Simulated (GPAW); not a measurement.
Input of a GPAW 26.7.0 run:

Contents of run.py:

```python
from ase.dft.bandgap import bandgap
from ase.io import read, write
from ase.units import GPa
from gpaw import GPAW, PW

atoms = read('POSCAR')

calc = GPAW(mode=PW(600),
            xc='PBE',
            kpts={'size': (8, 8, 8), 'gamma': True},
            occupations={'name': 'methfessel-paxton', 'order': 0, 'width': 0.02},
            nbands=28,
            convergence={'density': 1e-05, 'energy': 1e-05},
            maxiter=150,
            txt='gpaw.txt')
atoms.calc = calc
energy = atoms.get_potential_energy()
forces = atoms.get_forces()
stress = atoms.get_stress()
calc.write('gs.gpw')
write('result.traj', atoms)
print(f'Energy: {energy:.6f} eV')
print('Forces (eV/A):')
print(forces.round(4))
print('Stress (GPa):', (stress / GPa).round(3))
print('Fermi level:', round(calc.get_fermi_level(), 4), 'eV')
print(f'Gap: {bandgap(calc)[0]:.4f} eV, direct: {bandgap(calc, direct=True)[0]:.4f} eV')
```

Contents of POSCAR:

```
TaRu
1.0
    3.1870000000      0.0000000000      0.0000000000
    0.0000000000      3.1870000000      0.0000000000
    0.0000000000      0.0000000000      3.1870000000
Ta Ru
1 1
Direct
    0.5000000000      0.5000000000      0.5000000000
    0.0000000000      0.0000000000      0.0000000000
```

Potentials or basis: GPAW PAW data sets (gpaw-data 1.2.1), pw.

The run is started by

```bash
$ OMP_NUM_THREADS=1 python run.py
```

Task: Predict the pressure.

Result: -2.8 GPa.

Task: What does it give for the band gap on the k mesh?

Result: None (metal or under the smearing width).

The run has no spin-orbit coupling, so splittings on Ta are missing.

Time and hardware: the PBE single point behind this (2 atoms in its input) took 20 s on one thread of Arm Neoverse V1. The host was shared with other jobs, which can slow a run.
